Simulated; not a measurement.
HgS, 2 atoms in the cell. It takes space group F-43m (No. 216, cubic). The conventional cell has a = 5.852 Å, b = 5.852 Å, c = 5.852 Å, α = 90.00°, β = 90.00°, γ = 90.00°. Hg (site symmetry -43m) is surrounded by 4 S at 2.53 Å. S (site symmetry -43m) has 4 Hg at 2.53 Å as nearest neighbours. Measurements of this composition are mostly on another form, of space group No. 152.

```yaml
Program: an electronic-structure code
Task: relaxation of cell and atoms
Functional: BLYP
Potentials_or_basis: all-electron LAPW, scalar-relativistic
Basis_error_allowed: 0.001 eV/atom
k_mesh: 8 × 8 × 8
Occupations: fermi-dirac, width 0.05 eV
Spin: no spin polarisation
```

Potentials or basis: all-electron LAPW, scalar-relativistic.

The run is started by

```sh
$ dft run input.yaml --threads 1 --pin off --max-ram 3072MiB --backend cpu --events-out ev --progress --plain --runs-dir out
```

Hardware: 1 thread of Arm Neoverse V1, on a shared host.

Q: How long does it take, and how much memory?

A: Wall time 50 s on 1 thread of Arm Neoverse V1 (shared host), peak memory 0.31 GiB. Counts: scf iterations 21, plane waves 531, k points 29, bands 35, ion steps 5.
